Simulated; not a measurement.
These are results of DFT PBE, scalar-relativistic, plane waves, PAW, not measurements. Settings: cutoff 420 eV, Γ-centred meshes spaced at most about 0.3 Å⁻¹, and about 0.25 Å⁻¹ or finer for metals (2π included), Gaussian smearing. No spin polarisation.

Each guess is relaxed in cell and atoms at zero pressure, on a coarse mesh first where it starts far from rest and then on a converged one. The steps can't lower the symmetry of the start, but it can rise. Energies are static (0 K, no zero-point motion).

Two unrelaxed guesses for BaGe₃:

A.

```cif
data_structure
_symmetry_space_group_name_H-M 'P6/mmm'
_symmetry_Int_Tables_number 191
_cell_length_a 4.7495
_cell_length_b 4.7495
_cell_length_c 5.0126
_cell_angle_alpha 90.000
_cell_angle_beta 90.000
_cell_angle_gamma 120.000
_cell_volume 97.92
loop_
_atom_site_label
_atom_site_type_symbol
_atom_site_symmetry_multiplicity
_atom_site_Wyckoff_symbol
_atom_site_fract_x
_atom_site_fract_y
_atom_site_fract_z
_atom_site_occupancy
Ba1 Ba 1 a 0.00000 0.00000 0.00000 1
Ge1 Ge 1 b 0.00000 0.00000 0.50000 1
Ge2 Ge 2 c 0.33333 0.66667 0.00000 1
```

B.

```cif
data_structure
_symmetry_space_group_name_H-M 'P6/mmm'
_symmetry_Int_Tables_number 191
_cell_length_a 5.6493
_cell_length_b 5.6493
_cell_length_c 4.1324
_cell_angle_alpha 90.000
_cell_angle_beta 90.000
_cell_angle_gamma 120.000
_cell_volume 114.22
loop_
_atom_site_label
_atom_site_type_symbol
_atom_site_symmetry_multiplicity
_atom_site_Wyckoff_symbol
_atom_site_fract_x
_atom_site_fract_y
_atom_site_fract_z
_atom_site_occupancy
Ba1 Ba 1 b 0.00000 0.00000 0.50000 1
Ge1 Ge 3 g 0.50000 0.00000 0.50000 1
```

Problem. Which guess leads to the lower structure, and by how much?

Solution. B ends lower, by 0.55 eV/atom. A: P6/mmm at 24.5 Å³/atom → P6/mmm (anti-Li3N type) at 40.5 Å³/atom; B: P6/mmm at 28.6 Å³/atom → P6/mmm at 26.6 Å³/atom. Counting Ge atoms around Ba (those within 1.25 times the shortest such distance or 1.15 times the sum of covalent radii), the end of A has Ba 8 and the end of B has Ba 6. End of A. Conventional cell: a = 5.467 Å, c = 6.253 Å. Ba is surrounded by 8 Ge at 3.13–3.16 Å; Ge on a site of symmetry 6/mmm is surrounded by 2 Ba at 3.13 Å; around Ge on a site of symmetry -6m2 lie 3 Ge at 3.16 Å and 3 Ba at 3.16 Å. End of B. Conventional cell: a = 6.301 Å, c = 3.097 Å. Ba is surrounded by 2 Ba at 3.10 Å and 6 Ge at 3.15 Å; Ge has 6 Ge at 3.10–3.15 Å and 2 Ba at 3.15 Å.

Ends held by symmetry can be saddle points. Neither end is the lowest form computed: that has the Ni3Sn (D0_19) type, space group P6_3/mmc (No. 194), is reached from a Materials Project cell and lies 0.73 eV/atom below the better end. Even the lowest of the cells shown lies +0.33 eV/atom against the elements. Some candidate types were left out of the draw beforehand, so a known form may be missing.
